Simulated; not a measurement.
Runs of the program on LaS. Symmetry: Fm-3m, No. 225, cubic system. Conventional cell: a = 5.854 Å, b = 5.854 Å, c = 5.854 Å, α = 90.00°, β = 90.00°, γ = 90.00°. La (site symmetry m-3m) is surrounded by 6 S at 2.93 Å. S (site symmetry m-3m) is surrounded by 6 La at 2.93 Å.

| task | level | spin | cell | k mesh | atoms under strain | points for each segment of the path | gap on the mesh (eV) | pressure (GPa) | relaxed volume (Å³/atom) |
| --- | --- | --- | --- | --- | --- | --- | --- | --- | --- |
| elastic constants | PBEsol | off | as given | 6 × 6 × 6 | relaxed | - | none | (a) | - |
| relaxation of cell and atoms | BLYP | off | relaxed | 8 × 8 × 8 | - | - | - | 0.0 | 26.90 |
| band structure | LDA | SOC, no magnetisation | as given | 6 × 6 × 6 | - | 14 | none | -3.9 | - |
| band structure | revPBE | off | as given | 8 × 8 × 8 | - | 14 | none | (b) | - |
| relaxation of cell and atoms | RPBE | off | relaxed | 8 × 8 × 8 | - | - | - | 0.0 | 26.08 |

Alike in all rows: potentials or basis built-in PAW; cutoff (eV) 420; smearing fermi-dirac 0.05 eV.

Task: Fill in the values left out.

Result: (a) -2.2; (b) 2.6.

Caveats: the PAW data sets come from PBE, with cores solved anew for the run's functional, which leaves a small shift of forces and pressure; the plane-wave basis is chosen anew once the cell has moved, so the energies of steps on either side of that aren't comparable (some runs); elastic constants of metals need much finer meshes, so these are rough (some runs); spin-orbit coupling is left out, which moves the levels of the heavy elements (some runs).

A k mesh can miss the band edges, and rows without SOC leave out spin-orbit coupling on La.

A gap of «none» marks a metal or a gap under the smearing width.

Wall-clock times with 2 atoms in the input: revPBE band structure, 1.8 s; RPBE cell relaxation, 3.6 s; BLYP cell relaxation, 4.3 s; PBEsol elastic-constant run, 4.6 s; LDA band structure with spin-orbit coupling, 13 s. They ran on 2 threads of Arm Neoverse V1. Launch command: `dft run input.yaml --threads 2 --pin off --max-ram 5632MiB --backend cpu --events-out ev --progress --plain --runs-dir out`. Each time covers all that its run computed. The hosts were shared with other jobs. The program was a development build.
